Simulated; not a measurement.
## Magnetic orders of FeBiO3

Level of theory: DFT PBE+U, scalar-relativistic, plane waves, PAW.

```
CELL_PARAMETERS angstrom
2.78471 1.60775 2.29756
-2.78471 1.60775 2.29756
0.00000 -3.21551 2.29756
ATOMIC_POSITIONS crystal
Fe 0.50000 0.50000 0.50000
Bi 0.00000 0.00000 0.00000
O 0.00000 0.50000 0.50000
O 0.50000 0.00000 0.50000
O 0.50000 0.50000 0.00000
```

- plane-wave cutoff: 420 eV
- Γ-centred k-mesh: 12×12×12
- occupation rule: Gaussian smearing, 0.05 eV
- U_eff on Löwdin-orthogonalised atomic d orbitals: Fe 4 eV
- list of starting moments (μB, in atom order): 4 0 0 0 0
- check for lower electronic states after the SCF: on

All runs keep this geometry, which isn't relaxed for the lowest state (largest force there 0.000 eV/Å, pressure -1.1 GPa) and needn't be a stable compound; relaxing each order would shift the differences by some 70 meV/atom, going by the pressures and a bulk modulus of about 150 GPa. A propagation vector, in units of the reciprocal vectors, doubles the cell, which takes an equally dense mesh. Site moments are spin moments in atom-centred spheres that scale with the neighbour distance. The states are those that the runs reached from these starts; a lower one can exist.

```
                                                              start ends energy above lowest (meV/atom) site moments (μB) gap on mesh (eV) P (GPa)
                                                            no spin non-magnetic                             398          none over 0.05             metal    -16.0
                                                      ferromagnetic ferromagnetic                            70.1  Fe +3.93, O +0.19 (×3) metal      0.3
antiferromagnetic, doubled cell, propagation vector (1/2, 1/2, 1/2) antiferromagnetic                            0.00      Fe +3.81, Fe -3.81              0.52     -1.1
```

Symmetry holds off the tilts and polar distortions that many cubic perovskites undergo.

Run times: 3 timed runs behind this (PBE+U single point; inputs of 5 to 10 atoms) took 21 to 51 s of wall time each, on one thread of Intel Xeon 6975P-C (Granite Rapids). Launch command: `dft run input.yaml --threads 1 --pin off --max-ram 2560MiB --backend cpu --events-out ev --progress --plain --runs-dir out`. The hosts were shared, and the program was a development build.
